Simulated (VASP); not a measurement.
Here is a VASP 6.6.1 calculation.

File INCAR:

```
SYSTEM = SnS
PREC = Accurate
ENCUT = 400
EDIFF = 1E-6
ISMEAR = 0
SIGMA = 0.02
LREAL = .FALSE.
LASPH = .TRUE.
NELM = 80
ALGO = Fast
ISIF = 2
LWAVE = .FALSE.
LCHARG = .FALSE.
GGA = PE
NBANDS = 17
```

The input KPOINTS:

```
Automatic mesh
0
G
  4 4 4
  0 0 0
```

POSCAR

```
SnS
1.0
    0.0000000000      3.2651420000      3.2651420000
    3.2651420000      0.0000000000      3.2651420000
    3.2651420000      3.2651420000      0.0000000000
Sn S
1 1
Direct
    0.0000000000      0.0000000000      0.0000000000
    0.2500000000      0.2500000000      0.2500000000
```

Potentials or basis: VASP PAW PBE potentials, release 64 (Sn_d_GW, S_GW).

Command:

```sh
$ cat potpaw_PBE.64/Sn_d_GW/POTCAR potpaw_PBE.64/S_GW/POTCAR > POTCAR
$ mpirun -np 1 vasp_std > vasp.out
```

**Question.** Estimate the pressure.

**Answer.** -0.3 GPa.

**Question.** Predict the band gap on the k mesh.

**Answer.** 0.18 eV, indirect (least direct gap 0.75 eV).

Caveat: spin-orbit coupling is left out, which moves the levels of the heavy elements. A k mesh can miss the band edges.

The PBE single point behind this (2 atoms in its input) took 32 s on one MPI rank of Intel Xeon Platinum 8259CL (Skylake/Cascade Lake). The host was shared, so the time is rough.
